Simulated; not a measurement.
Here is a calculation.

The input input.yaml:

```yaml
crystal:
  lattice:
    - [1.9191307342, 1.108010646, 5.2785132902]
    - [-1.9191307342, 1.108010646, 5.2785132902]
    - [0.0, -2.216021292, 5.2785132902]
  atoms:
    - { symbol: Ca, position: [0.0, 0.0, 0.0] }
    - { symbol: Si, position: [0.19683955, 0.19683955, 0.19683955] }
    - { symbol: Si, position: [0.80316045, 0.80316045, 0.80316045] }
hamiltonian:
  xc: pbe
  pseudopotentials: { kind: paw }
kpoints:
  mp_grid: { grid: [8, 8, 8] }
scf:
  occupations: { method: gaussian, width: 0.022 }
output:
  forces: true
  stress: true
  eigenvalues: true
```

Potentials or basis: built-in PAW.

Command:

```console
$ dft run input.yaml --threads 2 --pin off --max-ram 5632MiB --backend cpu --events-out ev --progress --plain --runs-dir out
```

(1) Estimate the largest force.

(2) Estimate the band gap on the k mesh.

(3) Estimate the pressure.

Results:

(1) 0.127 eV/Å.

(2) none (metal or under the smearing width).

(3) 0.4 GPa.

Timing: the PBE single point behind this (3 atoms in its input) took 1.7 s (wall time) on 2 threads of Intel Xeon Platinum 8259CL (Skylake/Cascade Lake), with a peak memory of 0.39 GiB. The host was shared with other jobs. The program was a development build.
